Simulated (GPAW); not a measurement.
Runs of GPAW 26.7.0 on GaP. It takes space group P6_3mc (No. 186, hexagonal). Conventional cell: a = 3.842 Å, b = 3.842 Å, c = 6.333 Å, α = 90.00°, β = 90.00°, γ = 120.00°. Around Ga (site symmetry 3m) lie 4 P at 2.36 to 2.37 Å. Around P (site symmetry 3m) lie 4 Ga at 2.36 to 2.37 Å. Measurements of this composition are mostly on another form, of space group No. 216.

| task | level | potentials or basis | spin | k mesh | cutoff (eV) | smearing | eigensolver | maxiter | band path | band points | spin axis theta (degrees) | mesh quality | gap on the mesh (eV) | pressure (GPa) | V0 of scaled cells (Å³/atom) | B0 (GPa) | largest force (eV/Å) |
| --- | --- | --- | --- | --- | --- | --- | --- | --- | --- | --- | --- | --- | --- | --- | --- | --- | --- |
| band structure | BLYP | PAW data sets generated in the run's folder for this functional, pw | SOC, no magnetisation | 6 × 6 × 3 | 600 | fermi-dirac 0.05 eV | davidson | 150 | GMKGALHA,LM,KH | 80 | 54.7 | not flagged | (c) | 8.1 | - | - | 0.02 |
| band structure | PBEsol | PAW data sets generated in the run's folder for this functional, pw | off | 8 × 8 × 4 | 600 | fermi-dirac 0.05 eV | - | 150 | GMKGALHA,LM,KH | 80 | - | not flagged | 1.32 | 1.5 | - | - | 0.01 |
| band structure | LDA | JTH PAW 2.0, LDA, pw | off | 6 × 6 × 3 | 600 | fermi-dirac 0.05 eV | - | 150 | GMKGALHA,LM,KH | 100 | - | not flagged | 1.19 | -2.9 | - | - | 0.01 |
| band structure | PBEsol | PAW data sets generated in the run's folder for this functional, pw | SOC, no magnetisation | 8 × 8 × 4 | 600 | fermi-dirac 0.05 eV | - | 150 | GMKGALHA,LM,KH | 80 | 90 | not flagged | 1.29 | 1.5 | - | - | 0.01 |
| equation of state | PBE | JTH PAW 2.0, PBE, pw | off | 6 × 6 × 3 | 600 | fermi-dirac 0.05 eV | - | 150 | - | - | - | not flagged | - | - | 20.86 | 76 | - |
| single point | LDA | the program's PAW data sets (release 1.2.1) made for this functional, pw | off | 7 × 7 × 4 | 450 | fermi-dirac 0.05 eV | - | 120 | - | - | - | not flagged | (b) | (a) | - | - | - |
| equation of state | C09-vdW | GPAW PAW data sets (gpaw-data 1.2.1), pw | off | 6 × 6 × 3 | 600 | fermi-dirac 0.05 eV | - | 150 | - | - | - | not flagged | - | - | 20.80 | (d) | - |
| single point | PBEsol | PAW data sets generated in the run's folder for this functional, pw | off | 7 × 7 × 4 | 450 | fermi-dirac 0.05 eV | - | 120 | - | - | - | not flagged | 1.32 | 1.5 | - | - | 0.01 |

Alike in all rows: cell as given.

Q: Estimate the missing entries.

A: (a) -0.8; (b) 1.25; (c) 1.40; (d) 86.

Caveats: the data sets keep Ga 3d, Li 1s and Be 1s frozen, and some such compounds lay over 1.5 % in volume off other programs (some runs); spin-orbit coupling was added after a scalar SCF, so levels and gaps hold it while energy, forces, pressure and moments don't (some runs); this program's spin-orbit splittings come out too wide for heavy elements (some runs); the program truncates these outside data sets (some runs); the cell was scaled at fixed shape and fractional positions, which overstates the stiffness of a crystal with free parameters, most of all of layers and chains (some runs); the cutoff is short for stress and forces, so pressures can be off by a GPa or more (some runs); an odd mesh through Γ misses points on the zone boundary, where band edges often lie (some runs).

A k mesh can miss the band edges, and rows without SOC leave out spin-orbit coupling on Ga.

The runs don't all hold the same shells in valence.

Wall times with 4 atoms in the input: LDA single point, 13 s; PBEsol single point, 15 s; BLYP band structure, 25 s; C09-vdW equation of state, 44 s; LDA band structure, 45 s; PBE equation of state, 62 s; PBEsol band structure (2 runs), 80 s each. They ran on one thread of various AMD EPYC and Arm Neoverse processors. This isn't a like-for-like benchmark. The hosts were shared, so the times are rough.
